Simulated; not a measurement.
**Contact densities of CdTe against volume**

```
Cd Te
1.0
     4.62467    0.00000    0.00000
    -2.31233    4.00508    0.00000
     0.00000    0.00000   10.49998
Cd Te
3 3
Direct
  0.00000 0.49363 0.66667
  0.50637 0.50637 0.00000
  0.49363 0.00000 0.33333
  0.00000 0.49712 0.16667
  0.50288 0.50288 0.50000
  0.49712 0.00000 0.83333
```

Atom numbers follow the list: Cd1, Cd2, Cd3, Te4, Te5, Te6.

Structure from Materials Project entry mp-1492 (possibly hypothetical), not relaxed further.

No spin–orbit coupling, which matters for the heavy atoms here.

Method: DFT, PBEsol, all-electron PAW with datasets made for the crystal, scalar-relativistic.

Sampling and basis: a Γ-centred 9×9×4 k mesh, Fermi–Dirac smearing of 0.03 eV, cutoff 240 eV (chosen by the program for this cell), no spin polarisation.

The contact density is the mean electron density over the nuclear volume; its changes set Mössbauer isomer shifts. Changes below are taken from the unscaled cell, where it is 1.03436e+06 e/Å³ at Cd1, 1.46648e+06 e/Å³ at Te4.

```json
{"V/V(cell)": "0.9400", "P (GPa)": "-0.2", "Δρ(0) Cd1 (e/Å³)": "1.50", "Δρ(0) Te4 (e/Å³)": "-3.44"}
{"V/V(cell)": "0.9600", "P (GPa)": "-1.2", "Δρ(0) Cd1 (e/Å³)": "0.94", "Δρ(0) Te4 (e/Å³)": "?"}
{"V/V(cell)": "0.9800", "P (GPa)": "-2.0", "Δρ(0) Cd1 (e/Å³)": "0.45", "Δρ(0) Te4 (e/Å³)": "-1.07"}
{"V/V(cell)": "0.9900", "P (GPa)": "-2.3", "Δρ(0) Cd1 (e/Å³)": "0.22", "Δρ(0) Te4 (e/Å³)": "-0.52"}
{"V/V(cell)": "1.0000", "P (GPa)": "-2.7", "Δρ(0) Cd1 (e/Å³)": "0.00", "Δρ(0) Te4 (e/Å³)": "0.00"}
{"V/V(cell)": "1.0100", "P (GPa)": "-3.0", "Δρ(0) Cd1 (e/Å³)": "?", "Δρ(0) Te4 (e/Å³)": "0.51"}
{"V/V(cell)": "1.0200", "P (GPa)": "-3.3", "Δρ(0) Cd1 (e/Å³)": "?", "Δρ(0) Te4 (e/Å³)": "1.01"}
{"V/V(cell)": "1.0400", "P (GPa)": "-3.9", "Δρ(0) Cd1 (e/Å³)": "-0.70", "Δρ(0) Te4 (e/Å³)": "2.00"}
{"V/V(cell)": "1.0600", "P (GPa)": "-4.3", "Δρ(0) Cd1 (e/Å³)": "-0.95", "Δρ(0) Te4 (e/Å³)": "2.96"}
```

Q: What belongs in the row "0.9600", column "Δρ(0) Te4 (e/Å³)"?

A: -2.24.

Q: What belongs in the row "1.0200", column "Δρ(0) Cd1 (e/Å³)"?

A: -0.38.

Q: What belongs in the row "1.0100", column "Δρ(0) Cd1 (e/Å³)"?

A: -0.20.

The datasets are made afresh for each cell, so very small changes are uncertain. Scalar relativity leaves out the p1/2 density at heavy nuclei.

Cost: 9 timed runs behind this (inputs of 6 atoms) took 15 to 39 s of wall time each (median 22 s), on 2 threads of Intel Xeon Platinum 8488C (Sapphire Rapids) or Intel Xeon Platinum 8559C (Emerald Rapids). Launch command: `dft run input.yaml --threads 2 --pin off --max-ram 8192MiB --backend cpu --events-out ev --progress --plain --runs-dir out`. The hosts were shared, so the times are rough. The program was a development build.
